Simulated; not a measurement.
Runs of the program on Sb. Symmetry: Pm-3m, No. 221, cubic system. The conventional cell has a = 3.160 Å, b = 3.160 Å, c = 3.160 Å, α = 90.00°, β = 90.00°, γ = 90.00°. Around Sb (site symmetry m-3m) lie 6 Sb at 3.16 Å. This isn't the form of Sb at room conditions, which is rhombohedral.

```csv
task,level,cell,cutoff (eV),basis error allowed,gap on the mesh (eV),pressure (GPa)
single point,PBEsol,as given,184,0.001 eV/atom,none,-4.7
band structure,PBEsol,as given,184,0.001 eV/atom,-,-4.7
single point,PBEsol,cell strained at random at fixed volume,188,0.001 eV/atom,none,-4.7
band structure,r2SCAN,as given,184,0.001 eV/atom,-,(a)
band structure,LDA,as given,185,0.001 eV/atom,-,-5.7
```

Alike in all rows: potentials or basis all-electron LAPW, scalar-relativistic; no spin polarisation; k mesh 8 × 8 × 8; smearing fermi-dirac 0.05 eV.

**Question.** Fill in the values left out.

**Answer.** (a) -3.3.

Caveats: spin-orbit coupling is left out, which moves the levels of the heavy elements (some runs).

A k mesh can miss the band edges, and the runs leave out spin-orbit coupling on Sb.

A gap of «none» marks a metal or a gap under the smearing width.

Wall-clock times: PBEsol band structure, 3.7 s; LDA band structure, 3.9 s; PBEsol single point (2 runs), 2 to 11 s each; r2SCAN band structure, 6.5 s. They ran on one thread of various Intel Xeon processors. Each time covers all that its run computed. The hosts were shared, so the times are rough. The program was a development build.
